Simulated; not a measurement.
## WS2 with Sb replacing S — gradients around a point defect

Defect: Sb replacing S, cell charge -1, 24 atoms; a supercell of WS2 (space group P6_3/mmc) built from an entry of the Crystallography Open Database (COD), with the ions relaxed around the defect (PBE).

```xyz
24
Lattice="6.3600 0.0000 0.0000 -3.1800 5.5079 0.0000 0.0000 0.0000 12.5000" Properties=species:S:1:pos:R:3 pbc="T T T"
W     0.0000    1.8360    3.0859
W    -1.5891    4.5905    3.0743
W     3.1800    1.8349    3.0743
W     1.5891    4.5905    3.0743
W     1.6070    0.9082    9.4676
W     0.0000    3.6916    9.4676
W     4.7530    0.9082    9.4676
W     3.1800    3.6719    9.4501
Sb    0.0000    1.8360    7.4593
S    -1.5851    4.5928    7.8887
S     3.1800    1.8303    7.8887
S     1.5851    4.5928    7.8887
S     1.5869    0.9198    1.5071
S     0.0000    3.6684    1.5071
S     4.7731    0.9198    1.5071
S     3.1800    3.6719    1.5081
S     0.0000    1.8360   10.9862
S    -1.6062    4.5806   11.0314
S     3.1800    1.8546   11.0314
S     1.6062    4.5806   11.0314
S     1.5961    0.9144    4.6507
S     0.0000    3.6790    4.6507
S     4.7639    0.9144    4.6507
S     3.1800    3.6719    4.6510
```

Atom numbers follow the list; atoms alike are taken as one site, whose name carries the number of the first.

The defect sits at fractional position (0.1667, 0.3333, 0.5967).

All values are calculated (DFT, PBE, plane waves and PAW, scalar-relativistic, 420 eV cutoff, Γ-centred 4×4×2 k-points, Fermi–Dirac smearing 0.01 eV, cell charge -1), not measured.

C_Q = eQV_zz/h, which is 24.18 MHz for Q = 1 b and V_zz = 10²¹ V/m²; η = (V_xx − V_yy)/V_zz.

Moments used: Q(121Sb) = -543.0 mb; Q(33S) = -69.40 mb. A dash for C_Q marks nuclei without such a moment.

The last gradient column comes from a run on the pure host: its own cell of 6 atoms at the same lattice, PBE, 12×12×3 k-points, ions relaxed with PBE. Small differences can come from the two k-meshes.

Q: What gradients do the nuclei at and around the defect feel?

A: The run is not spin-polarised.

| site | atoms alike | distance (Å) | V_zz (10²¹ V/m²) | η | C_Q (MHz) | V_zz (η) in the pure host |
| --- | --- | --- | --- | --- | --- | --- |
| Sb | 1 | 0.00 | -17.02 | 0.00 | 224 | S -4.57 (0.00) |
| W5 | 3 | 2.73 | -16.04 | 0.04 | – | -17.56 (0.00) |
| S10 | 3 | 3.21 | -4.60 | 0.58 | 7.72 | -4.57 (0.00) |
| S21 | 3 | 3.36 | -4.02 | 0.11 | 6.74 | -4.57 (0.00) |
| S17 | 1 | 3.53 | -4.30 | 0.00 | 7.21 | -4.57 (0.00) |
| W8 | 1 | 4.18 | -14.58 | 0.00 | – | -17.56 (0.00) |
| W1 | 1 | 4.37 | -18.07 | 0.00 | – | -17.56 (0.00) |
| S24 | 1 | 4.62 | -4.71 | 0.00 | 7.90 | -4.57 (0.00) |
| S18 | 3 | 4.78 | -3.44 | 0.12 | 5.77 | -4.57 (0.00) |
| W2 | 3 | 5.42 | -17.67 | 0.00 | – | -17.56 (0.00) |
| S13 | 3 | 6.23 | -4.60 | 0.01 | 7.73 | -4.57 (0.00) |
| S16 | 1 | 6.99 | -4.63 | 0.00 | 7.78 | -4.57 (0.00) |

Against the pure host, among the host's own atoms, the gradient tensor moves most on W8 at 4.18 Å, by 2.98 along its most changed direction (V_zz from -17.56 to -14.58); on S16, the farthest listed (6.99 Å), it moves by 0.06.

The impurity has 3 W at 2.73 Å.

The defect repeats with the cell of 24 atoms, so it feels its images. S10, W8, S24, S18, W2, S13 and S16 lie about as near to a second image as to the first, so V_zz and η there (zeros too) aren't those beside a lone defect. The relaxation keeps the site symmetry 3m of the start, so the impurity can move only along its axis; a start off the site could end lower. A uniform background compensates the cell's charge. Without spin–orbit coupling the gradients at and beside W can be off by some per cent, at some sites by more. With these PAW files V_zz is typically within 2 to 3 % of all-electron values, but misses above 10 % occur on Sb.

Of two timed runs behind this (inputs of 6 to 24 atoms), the shorter needed 1.9 min of wall time and the longer 2.9 min, on one thread of Arm Neoverse N1 or Arm Neoverse V2. Launch command: `dft run input.yaml --threads 1 --pin off --max-ram 3072MiB --backend cpu --events-out ev --progress --plain --runs-dir out`. The machines were shared with other jobs. The program was a development build.
